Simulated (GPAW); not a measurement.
# InTe (Fm-3m) in GPAW: further runs, part 2 of 2

GPAW 26.7.0. The steps go on from the part before.

### 3 Single point, PBE

The input, run.py:

```python
from ase import Atoms
from ase.dft.bandgap import bandgap
from ase.io import write
from ase.units import GPa
from gpaw import GPAW, PW

atoms = Atoms(['Te', 'In'],
              cell=[[0.0, 3.08, 3.08],
                    [3.08, 0.0, 3.08],
                    [3.08, 3.08, 0.0]],
              scaled_positions=[[0.5, 0.5, 0.5],
                                [0.0, 0.0, 0.0]],
              pbc=True)

calc = GPAW(mode=PW(600),
            xc='PBE',
            kpts={'size': (8, 8, 8), 'gamma': True},
            occupations={'name': 'methfessel-paxton', 'order': 0, 'width': 0.023},
            nbands=18,
            convergence={'density': 1e-05, 'energy': 1e-05},
            maxiter=150,
            txt='gpaw.txt')
atoms.calc = calc
energy = atoms.get_potential_energy()
forces = atoms.get_forces()
stress = atoms.get_stress()
calc.write('gs.gpw')
write('result.traj', atoms)
print(f'Energy: {energy:.6f} eV')
print('Forces (eV/A):')
print(forces.round(4))
print('Stress (GPa):', (stress / GPa).round(3))
print('Fermi level:', round(calc.get_fermi_level(), 4), 'eV')
print(f'Gap: {bandgap(calc)[0]:.4f} eV, direct: {bandgap(calc, direct=True)[0]:.4f} eV')
```

Potentials or basis: GPAW PAW data sets (gpaw-data 1.2.1), pw.

Launch:

```
$ OMP_NUM_THREADS=1 python run.py
```

gpaw.txt:

```text
__  _  _
 | _ |_)|_||  |
 |__||  | ||/\| - 26.7.0

Input parameters:
  mode=PW(ecut=600.0),
  convergence={'density': 1e-05, 'energy': 1e-05},
  kpts=MonkhorstPack(size=(8, 8, 8), gamma=True),
  maxiter=150,
  nbands=18,
  occupations=Occupations(name='methfessel-paxton', order=0, width=0.023),
  xc=XC(name='PBE')

Diagonalizing LCAO Hamiltonian
Converting LCAO to pw mode

                Te

       In

Atoms  # Å, Bohr magnetons
|   | symbol |        x |        y |        z |    initial magnetic moments |
|---|--------|----------|----------|----------|-----------------------------|
| 0 |     Te | 3.080000 | 3.080000 | 3.080000 | ( 0.0000,  0.0000,  0.0000) |
| 1 |     In | 0.000000 | 0.000000 | 0.000000 | ( 0.0000,  0.0000,  0.0000) |

Unit cell  # Å
| periodic |        x |        y |        z |  lengths |    angles |
|----------|----------|----------|----------|----------|-----------|
|      yes | 0.000000 | 3.080000 | 3.080000 | 4.355778 | 60.000000 |
|      yes | 3.080000 | 0.000000 | 3.080000 | 4.355778 | 60.000000 |
|      yes | 3.080000 | 3.080000 | 0.000000 | 4.355778 | 60.000000 |

Number of symmetries: 48
Symmetry operations  # r_c * U_cc + t_c -> r_c
|    | kind |            matrix            |
|----|------|------------------------------|
|  0 |  σ   |  1, 0, 0,  1, 0,-1,  1,-1, 0 |
|  1 |  C2  |  1, 0, 0,  1,-1, 0,  1, 0,-1 |
|  2 |  E   |  1, 0, 0,  0, 1, 0,  0, 0, 1 |
|  3 |  σ   |  1, 0, 0,  0, 0, 1,  0, 1, 0 |
|  4 |  C4  |  1, 0,-1,  1, 0, 0,  1,-1, 0 |
|  5 |  S6  |  1, 0,-1,  1,-1, 0,  1, 0, 0 |
|  6 |  σ   |  1, 0,-1,  0, 1,-1,  0, 0,-1 |
|  7 |  C3  |  1, 0,-1,  0, 0,-1,  0, 1,-1 |
|  8 |  S6  |  1,-1, 0,  1, 0, 0,  1, 0,-1 |
|  9 |  C4  |  1,-1, 0,  1, 0,-1,  1, 0, 0 |
| 10 |  C3  |  1,-1, 0,  0,-1, 1,  0,-1, 0 |
| 11 |  σ   |  1,-1, 0,  0,-1, 0,  0,-1, 1 |
| 12 |  σ   |  0, 1, 0,  1, 0, 0,  0, 0, 1 |
| 13 |  C4  |  0, 1, 0,  0, 1,-1, -1, 1, 0 |
| 14 |  C3  |  0, 1, 0,  0, 0, 1,  1, 0, 0 |
| 15 |  S6  |  0, 1, 0, -1, 1, 0,  0, 1,-1 |
| 16 |  C2  |  0, 1,-1,  1, 0,-1,  0, 0,-1 |
| 17 |  σ   |  0, 1,-1,  0, 1, 0, -1, 1, 0 |
| 18 |  S4  |  0, 1,-1,  0, 0,-1,  1, 0,-1 |
| 19 |  C4  |  0, 1,-1, -1, 1, 0,  0, 1, 0 |
| 20 |  C3  |  0, 0, 1,  1, 0, 0,  0, 1, 0 |
| 21 |  σ   |  0, 0, 1,  0, 1, 0,  1, 0, 0 |
| 22 |  S6  |  0, 0, 1,  0,-1, 1, -1, 0, 1 |
| 23 |  C4  |  0, 0, 1, -1, 0, 1,  0,-1, 1 |
| 24 |  S4  |  0, 0,-1,  1, 0,-1,  0, 1,-1 |
| 25 |  C3  |  0, 0,-1,  0, 1,-1,  1, 0,-1 |
| 26 |  C2  |  0, 0,-1,  0,-1, 0, -1, 0, 0 |
| 27 |  S6  |  0, 0,-1, -1, 0, 0,  0,-1, 0 |
| 28 |  S4  |  0,-1, 1,  1,-1, 0,  0,-1, 0 |
| 29 |  C4  |  0,-1, 1,  0, 0, 1, -1, 0, 1 |
| 30 |  C2  |  0,-1, 1,  0,-1, 0,  1,-1, 0 |
| 31 |  σ   |  0,-1, 1, -1, 0, 1,  0, 0, 1 |
| 32 |  C3  |  0,-1, 0,  1,-1, 0,  0,-1, 1 |
| 33 |  S6  |  0,-1, 0,  0, 0,-1, -1, 0, 0 |
| 34 |  S4  |  0,-1, 0,  0,-1, 1,  1,-1, 0 |
| 35 |  C2  |  0,-1, 0, -1, 0, 0,  0, 0,-1 |
| 36 |  C2  | -1, 1, 0,  0, 1, 0,  0, 1,-1 |
| 37 |  S6  | -1, 1, 0,  0, 1,-1,  0, 1, 0 |
| 38 |  S4  | -1, 1, 0, -1, 0, 1, -1, 0, 0 |
| 39 |  C3  | -1, 1, 0, -1, 0, 0, -1, 0, 1 |
| 40 |  S6  | -1, 0, 1,  0, 0, 1,  0,-1, 1 |
| 41 |  C2  | -1, 0, 1,  0,-1, 1,  0, 0, 1 |
| 42 |  C3  | -1, 0, 1, -1, 1, 0, -1, 0, 0 |
| 43 |  S4  | -1, 0, 1, -1, 0, 0, -1, 1, 0 |
| 44 |  C2  | -1, 0, 0,  0, 0,-1,  0,-1, 0 |
| 45 |  i   | -1, 0, 0,  0,-1, 0,  0, 0,-1 |
| 46 |  σ   | -1, 0, 0, -1, 1, 0, -1, 0, 1 |
| 47 |  C2  | -1, 0, 0, -1, 0, 1, -1, 1, 0 |

BZ-sampling:
  Number of BZ points: 512
  Number of IBZ points: 29

  Monkhorst-Pack size: [8, 8, 8]
  Monkhorst-Pack shift: [0.0625, 0.0625, 0.0625]

K-points  # in reciprocal-cell coordinates
|     |                                coordinates |     weight |
|-----|--------------------------------------------|------------|
|   0 | (  0.00000000,   0.00000000,   0.00000000) | 0.00195312 |
|   1 | (  0.12500000,   0.12500000,   0.00000000) | 0.01171875 |
|   2 | (  0.12500000,   0.12500000,   0.12500000) | 0.01562500 |
|   3 | (  0.25000000,   0.12500000,   0.12500000) | 0.02343750 |
|   4 | (  0.25000000,   0.25000000,   0.00000000) | 0.01171875 |
|   5 | (  0.25000000,   0.25000000,   0.12500000) | 0.04687500 |
|   6 | (  0.25000000,   0.25000000,   0.25000000) | 0.01562500 |
|   7 | (  0.37500000,   0.25000000,  -0.37500000) | 0.04687500 |
|   8 | (  0.37500000,   0.25000000,   0.12500000) | 0.04687500 |
|   9 | (  0.37500000,   0.25000000,   0.25000000) | 0.04687500 |
| ... |                                            |            |
|  28 | (  0.50000000,   0.50000000,   0.50000000) | 0.00781250 |

Plane wave coefficients: 1964
Cutoff: 600.0 eV

Spin-components: 1 (collinear spins)
Bands:           18
Projectors:      11
Spin-degeneracy: 2
Datatype:        complex128

Parallelization:
  kpt:    1
  domain: 1
  band:   1

Density:
  Valence electrons: 19.0
  Components: 1
  Grid points: [25 25 25]
  Charge: 0.0  # |e|

Potential:
  Grid points: [25 25 25]

species:
  Te:
    name:    Tellurium
    Z:       52.0
    valence: 6
    core:    46
    charge:  0.0  # [|e|]
    compensation charges:
      type: gauss
      rc: 0.36  # [Å]
      lmax: 2
    cutoffs:
      filter: 2.09  # [Å]
      core: 3.17  # [Å]
    projectors
    | kind |    occ | energy [eV] | rcut [Å] |
    |------|--------|-------------|----------|
    |   5s |  2.000 |     -15.089 |    1.180 |
    |   5p |  4.000 |      -5.955 |    1.196 |
    |    s |        |      12.123 |    1.180 |
    |    p |        |      21.256 |    1.196 |
    |    d |        |       0.000 |    1.238 |

    Using partial waves for Te as LCAO basis

  In:
    name:    Indium
    Z:       49.0
    valence: 13
    core:    36
    charge:  0.0  # [|e|]
    compensation charges:
      type: gauss
      rc: 0.36  # [Å]
      lmax: 2
    cutoffs:
      filter: 2.09  # [Å]
      core: 2.48  # [Å]
    projectors
    | kind |    occ | energy [eV] | rcut [Å] |
    |------|--------|-------------|----------|
    |   5s |  2.000 |      -8.203 |    1.185 |
    |   5p |  1.000 |      -2.521 |    1.244 |
    |   4d | 10.000 |     -18.629 |    1.148 |
    |    s |        |      19.008 |    1.185 |
    |    p |        |      24.691 |    1.244 |
    |    d |        |       8.583 |    1.148 |

    Using partial waves for In as LCAO basis

Reference energy: -344766.103094  # eV

eigensolver:
  PPCG
  Converge bands: occupied
  niter=2

density mixing:
  MSR1-Mixer
  Pratt-step length: 0.05
  Maximum mixing coefficient: 0.75
  Old densities: 10
  SVD Regularization: 0.005
  Good broyden scale: 1.0
  Trust region scale: 1.0
  Backstep threshold: 4.0
  History deletion threshold: 6.0
  Fourier metric: weight=20.0, sigma=0.015

occupation numbers:
  Methfessel-Paxton:
    width: 0.0230  # eV
    order: 0

poisson solver:
  ecut: 4800.0  # eV

xc functional:
  name: PBE with 2 nearest neighbor stencil

convergence criteria:
- Maximum integral of absolute [dens]ity change: 1e-05 electrons / valence electron
- Maximum [total energy] change in last 3 cyles: 1e-05 eV / valence electron
- Maximum integral of absolute [eigenst]ate change: 4e-08 eV^2 / valence electron
maximum number of iterations: 150

SCF iterations
|iter     | |      energy | eigst |  dens |
|---------|-|-------------|-------|-------|
|iter:   1| |   -6.575419 | -0.29 |       |
|iter:   2| |   -6.568151 | -2.33 | -1.45 |
|iter:   3| |   -6.531244 | -2.39 | -1.48 |
|iter:   4| |   -6.532503 | -3.59 | -2.06 |
|iter:   5| |   -6.532769 | -4.64 | -2.59 |
|iter:   6| |   -6.532788 | -5.98 | -3.20 |
|iter:   7| |   -6.532789c| -7.55c| -4.06 |
|iter:   8| |   -6.532789c| -7.60c| -4.66 |
|iter:   9| |   -6.532789c| -8.56c| -5.84c|

Converged in 9 steps
Energy contributions relative to reference atoms: (reference = -344766.103094)

Energy contributions:
  Kinetic:          22.454275
  Coulomb:         -20.920798
  Zero:              0.301233
  External:          0.000000
  Xc:               -8.366913
  Entropy:          -0.001172
  Spinorbit:         0.000000
  ----------------------------
  Free energy:      -6.533375
  Extrapolated:     -6.532789

dipole moment: (-20.745990, -20.745990, -20.745990)  # |e|*Ang

Fermi level: 6.805
Eigenvalues  # (at kpt = [0.000, 0.000, 0.000])
| band index |      eig [eV] | occ [0-2] |
|------------|---------------|-----------|
|          0 |        -7.942 |     2.000 |
|        ... |               |           |
|          2 |        -7.917 |     2.000 |
|          3 |        -7.917 |     2.000 |
|          4 |        -7.917 |     2.000 |
|          5 |        -5.934 |     2.000 |
|          6 |         4.478 |     2.000 |
|          7 |         5.030 |     2.000 |
[... 8 lines left out ...]
|         16 |        13.910 |     0.000 |
|         17 |        14.791 |     0.000 |

No gap
No difference between direct/indirect transitions

Forces  # eV/Ang
|        x |       y |        z |
|----------|---------|----------|
| -0.00000 | 0.00000 |  0.00000 |  # Te   0
|  0.00000 | 0.00000 | -0.00000 |  # In   1

Stress tensor  # eV/Ang^3
|         x |         y |         z |
|-----------|-----------|-----------|
| -0.016454 | -0.000000 | -0.000000 |
| -0.000000 | -0.016454 | -0.000000 |
| -0.000000 | -0.000000 | -0.016454 |

# Writing to gs.gpw (mode='')
```

Hardware: 1 thread of Arm Neoverse V1, shared host.

Results:

```
Free energy            : -6.5334 eV
Pressure               : 2.6 GPa
Band gap on the k mesh : none (metal or under the smearing width)
```

Levels at points of the mesh, in eV from the Fermi level:
```tsv
k point	band 5	band 6	band 7	band 8	band 9	band 10	band 11	band 12	band 13	band 14
(0.00, 0.00, 0.00)	-14.72	-12.74	-2.33	-1.78	-1.78	-1.78	5.18	5.18	5.18	5.45
(0.50, 0.50, 0.00)	-14.68	-10.93	-5.40	-4.13	-3.42	-3.42	2.66	6.77	6.77	7.96
(0.50, 0.50, 0.50)	-14.69	-11.56	-7.12	-1.51	-1.51	1.00	1.81	1.81	2.01	8.59
```

The run has no spin-orbit coupling, so splittings on Te are missing.

### 4 Single point, PBE

The input, run.py:

```python
from ase.dft.bandgap import bandgap
from ase.io import read, write
from ase.units import Bohr, GPa
from gpaw import GPAW, PW
from gpaw.elf import elf_from_dft_calculation

atoms = read('InTe.xyz')

calc = GPAW(mode=PW(600),
            xc='PBE',
            kpts={'size': (8, 8, 8), 'gamma': True},
            occupations={'name': 'methfessel-paxton', 'order': 0, 'width': 0.024},
            nbands=18,
            convergence={'density': 1e-05, 'energy': 1e-05},
            maxiter=150,
            txt='gpaw.txt')
atoms.calc = calc
energy = atoms.get_potential_energy()
forces = atoms.get_forces()
stress = atoms.get_stress()
calc.write('gs.gpw')
write('result.traj', atoms)
print(f'Energy: {energy:.6f} eV')
print('Forces (eV/A):')
print(forces.round(4))
print('Stress (GPa):', (stress / GPa).round(3))
print('Fermi level:', round(calc.get_fermi_level(), 4), 'eV')
print(f'Gap: {bandgap(calc)[0]:.4f} eV, direct: {bandgap(calc, direct=True)[0]:.4f} eV')

# fields on the real-space grid
write('density.cube', atoms, data=calc.get_pseudo_density() * Bohr**3)
write('potential.cube', atoms, data=calc.get_electrostatic_potential())
write('elf.cube', atoms, data=elf_from_dft_calculation(calc).data)
```

The input, InTe.xyz:

```xyz
2
Lattice="0.0000000000 3.0800000000 3.0800000000 3.0800000000 0.0000000000 3.0800000000 3.0800000000 3.0800000000 0.0000000000" Properties=species:S:1:pos:R:3 pbc="T T T"
Te     3.0800000000      3.0800000000      3.0800000000
In     0.0000000000      0.0000000000      0.0000000000
```

Launch:

```
$ OMP_NUM_THREADS=1 python run.py
```

It converged, with:

- Free energy: -6.5334 eV
- Pressure: 2.6 GPa
- Band gap on the k mesh: none (metal or under the smearing width)

Levels at points of the mesh, in eV from the Fermi level:
```
           k point  band 6  band 7  band 8  band 9  band 10  band 11  band 12  band 13
(0.00, 0.00, 0.00)  -12.74   -2.33   -1.78   -1.78    -1.78     5.18     5.18     5.18
(0.50, 0.50, 0.00)  -10.93   -5.40   -4.13   -3.42    -3.42     2.66     6.77     6.77
(0.50, 0.50, 0.50)  -11.56   -7.12   -1.51   -1.51     1.00     1.81     1.81     2.01
```

### 5 Single point, PBE

The input, run.py:

```python
from ase.dft.bandgap import bandgap
from ase.io import read, write
from ase.units import GPa
from gpaw import GPAW, PW

atoms = read('InTe.xyz')

calc = GPAW(mode=PW(600),
            xc='PBE',
            kpts={'size': (8, 8, 8), 'gamma': True},
            occupations={'name': 'methfessel-paxton', 'order': 0, 'width': 0.025},
            nbands=18,
            convergence={'density': 1e-05, 'energy': 1e-05},
            maxiter=150,
            txt='gpaw.txt')
atoms.calc = calc
energy = atoms.get_potential_energy()
forces = atoms.get_forces()
stress = atoms.get_stress()
calc.write('gs.gpw')
write('result.traj', atoms)
print(f'Energy: {energy:.6f} eV')
print('Forces (eV/A):')
print(forces.round(4))
print('Stress (GPa):', (stress / GPa).round(3))
print('Fermi level:', round(calc.get_fermi_level(), 4), 'eV')
print(f'Gap: {bandgap(calc)[0]:.4f} eV, direct: {bandgap(calc, direct=True)[0]:.4f} eV')
```

InTe.xyz is that of step 4.

Launch:

```
$ OMP_NUM_THREADS=1 python run.py
```

Hardware: 1 thread of Arm Neoverse V1, shared host.

The run converged. Its results:

- Free energy: -6.5335 eV
- Pressure: 2.6 GPa
- Band gap on the k mesh: none (metal or under the smearing width)

Levels at points of the mesh, in eV from the Fermi level:
```csv
k point,band 7,band 8,band 9,band 10,band 11,band 12
"(0.00, 0.00, 0.00)",-2.33,-1.77,-1.77,-1.77,5.18,5.18
"(0.50, 0.50, 0.00)",-5.40,-4.13,-3.42,-3.42,2.66,6.77
"(0.50, 0.50, 0.50)",-7.12,-1.51,-1.51,1.00,1.81,1.81
```

Spin-orbit coupling is left out, which matters for the levels of Te.

### 6 The runs side by side

```tsv
smearing	gap on the mesh (eV)	pressure (GPa)
gaussian 0.022 eV	none	2.6
gaussian 0.023 eV	none	2.6
gaussian 0.024 eV	none	2.6
gaussian 0.025 eV	none	2.6
```

Alike in all rows: task single point; level PBE; potentials or basis GPAW PAW data sets (gpaw-data 1.2.1), pw; no spin polarisation; cell as given; k mesh 8 × 8 × 8; cutoff (eV) 600.

Every run on the cell as given and a fine mesh finds a metal.

Absolute energies hang on the potentials; compare differences alone.
